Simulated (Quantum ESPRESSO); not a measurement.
Here is a Quantum ESPRESSO 7.5 calculation.

Contents of pw.in:

```
&CONTROL
  calculation = 'scf'
  prefix = 'pwscf'
  outdir = './tmp'
  pseudo_dir = './pseudo'
  tprnfor = .true.
  tstress = .true.
  disk_io = 'nowf'
/
&SYSTEM
  ibrav = 0
  nat = 2
  ntyp = 2
  ecutwfc = 55
  ecutrho = 440
  nbnd = 20
  occupations = 'smearing'
  smearing = 'fd'
  degauss = 0.00367493
/
&ELECTRONS
  conv_thr = 4d-10
  electron_maxstep = 120
  mixing_beta = 0.5
/
ATOMIC_SPECIES
Bi   208.9804 Bi_pbe_v1.uspp.F.UPF
La   138.9055 La.paw.z_11.atompaw.wentzcovitch.v1.2.upf
CELL_PARAMETERS angstrom
   0.0000000000    3.2825000000    3.2825000000
   3.2825000000    0.0000000000    3.2825000000
   3.2825000000    3.2825000000    0.0000000000
ATOMIC_POSITIONS crystal
Bi     0.4988920000    0.5042860000    0.4786350000
La     0.0043790000    0.0042760000   -0.0034590000
K_POINTS automatic
7 7 7 0 0 0
```

Potentials or basis: SSSP 1.3 efficiency PBE.

Run with:

```bash
$ OMP_NUM_THREADS=1 pw.x -in pw.in > pw.out
```

(1) Estimate the pressure.

(2) Estimate the band gap on the k mesh.

Results:

(1) 2.4 GPa.

(2) none (metal or under the smearing width).

Caveat: spin-orbit coupling is left out, which moves the levels of the heavy elements.

The PBE single point behind this (2 atoms in its input) took 5.9 min of wall time on one thread of AMD EPYC 7R43 (Zen 3). The host was shared with other jobs, which can slow a run.
